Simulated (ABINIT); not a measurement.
Set up this calculation in ABINIT 10.8.3 (patched build), as the native input.

```
Task                : single point
Functional          : WC
Potentials or basis : JTH PAW PBE v2.0
Cutoff              : 517 eV
k mesh              : 10 × 10 × 6
Occupations         : fermi-dirac, width 0.05 eV
Spin                : no spin polarisation
Fine-grid cutoff    : 1034.03 eV
```

NbRu:

```
CELL_PARAMETERS angstrom
2.32893 -1.63712 0.00000
2.32893 1.63712 0.00000
-0.01449 0.00000 4.23709
ATOMIC_POSITIONS crystal
Ru 0.50000 0.50000 0.50000
Nb 0.00000 0.00000 0.00000
```

The cell comes from a database or a generator and needn't be the stable form of this composition.

These files were run (other wordings do the same):

run.abi

```
# Pseudopotentials
pp_dirpath "./"
pseudos "Ru.GGA_PBE-JTH.xml, Nb.GGA_PBE-JTH.xml"

# Structure
acell 2.8467715676 2.8467715676 4.2371117851 Angstrom
rprim
     0.8180962879    -0.5750812670     0.0000000000
     0.8180962879     0.5750812670     0.0000000000
    -0.0034189726     0.0000000000     0.9999941553
ntypat 2
znucl 44 41
natom 2
typat 1 2
xred
     0.5000000000     0.5000000000     0.5000000000
     0.0000000000     0.0000000000     0.0000000000
chkprim 0
chksymtnons 0
tolsym 1.0e-6

# Plane-wave basis
ecut 19.0
pawecutdg 38.0
pawxcdev 0

# k points
kptopt 1
ngkpt 10 10 6
nshiftk 1
shiftk 0.0 0.0 0.0

# Exchange and correlation
ixc 23

# Bands and occupations
nband 19
occopt 3
tsmear 0.05 eV

# SCF cycle
nstep 100
tolvrs 1.0e-9

# Output
iomode 3
prtwf 0
prtden 0
prteig 0
prtebands 0
```

Potentials or basis: JTH PAW PBE v2.0.

The run is started by

```bash
$ abinit run.abi > log 2>&1
```

Results of the run:

| Quantity | Value |
| --- | --- |
| Pressure | -8.8 GPa |
| Band gap on the k mesh | none (metal or under the smearing width) |
| Valence electrons inside the program's atomic spheres | Ru 13.68; Nb 10.16 |

Caveat: the PAW data sets were made with another functional, which shifts forces and pressure a little.

It took 80 s on 1 thread of Arm Neoverse V2 (shared host), peak memory 0.17 GiB.
